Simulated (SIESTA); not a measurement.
Write the native input for SIESTA 5.4.2 that does the following.

- Task: single point
- Functional: PBE
- Potentials or basis: PseudoDojo 0.4 standard (PBE files)
- Basis: DZP (energy shift 0.003 Ry; two zetas on semicore shells)
- Grid cutoff: 800 Ry
- Energy shift: 0.003 Ry
- k mesh: 7 × 7 × 7
- Occupations: fermi-dirac, width 0.05 eV
- Spin: no spin polarisation

Crystal: Mg2Ge.

```xyz
3
Lattice="0.0000 3.1890 3.2528 3.1890 0.0000 3.2528 3.1890 3.1890 0.0000" Properties=species:S:1:pos:R:3 pbc="T T T"
Ge    0.0000    0.0000    0.0000
Mg    4.7835    4.7835    4.8792
Mg    1.5945    1.5945    1.6264
```

The cell isn't the ideal one: cell strained along z.

The input as run:

Mg2Ge.fdf

```
SystemName                      Mg2Ge
SystemLabel                     Mg2Ge
NumberOfSpecies                 2
NumberOfAtoms                   3
%block ChemicalSpeciesLabel
  1  32 Ge
  2  12 Mg
%endblock ChemicalSpeciesLabel

LatticeConstant                 1.0 Ang
%block LatticeVectors
     0.0000000000     3.1890000000     3.2527800000
     3.1890000000     0.0000000000     3.2527800000
     3.1890000000     3.1890000000     0.0000000000
%endblock LatticeVectors
AtomicCoordinatesFormat         Ang
%block AtomicCoordinatesAndAtomicSpecies
     0.0000000000     0.0000000000     0.0000000000  1
     4.7835000000     4.7835000000     4.8791700000  2
     1.5945000000     1.5945000000     1.6263900000  2
%endblock AtomicCoordinatesAndAtomicSpecies

%block kgrid.MonkhorstPack
    7   0   0  0.0
    0   7   0  0.0
    0   0   7  0.0
%endblock kgrid.MonkhorstPack
XC.Functional                   GGA
XC.Authors                      PBE
PAO.BasisSize                   DZP
PAO.EnergyShift                 0.003 Ry
Mesh.Cutoff                     800 Ry
OccupationFunction              FD
ElectronicTemperature           0.05 eV
MaxSCFIterations                120
SCF.MustConverge                false
SCF.Mixer.Method                Pulay
SCF.Mixer.Weight                0.25
SCF.Mixer.History               8
SCF.DM.Tolerance                5.0e-05
SCF.H.Tolerance                 1.0e-03 eV
WriteForces                     true
Charge.Mulliken                 end
%block PAO.Basis
  Ge 4
  n=4 0 2
    5.972 0.000
  n=4 1 2
    8.196 0.000
  n=3 2 2
    3.189 0.000
  n=4 2 1
    8.196
  Mg 4
  n=2 0 2
    2.604 0.000
  n=3 0 2
    8.245 0.000
  n=2 1 2
    2.943 0.000
  n=3 1 1
    8.245
%endblock PAO.Basis
```

Potentials or basis: PseudoDojo 0.4 standard (PBE files), DZP (energy shift 0.003 Ry; two zetas on semicore shells).

The run is started by

```sh
$ siesta Mg2Ge.fdf > Mg2Ge.out 2>&1
```

Results of the run:

- Pressure: 0.9 GPa
- Band gap on the k mesh: 0.16 eV, indirect (least direct gap 0.78 eV)

Caveat: an odd mesh through Γ misses points on the zone boundary, where band edges often lie; the basis of atomic orbitals isn't converged, which shifts pressures, moduli and gaps.

It took 62 s on 1 thread of Intel(R) Xeon(R) Platinum 8259CL CPU @ 2.50GHz (Skylake/Cascade Lake), on a shared host, peak memory 0.34 GiB.
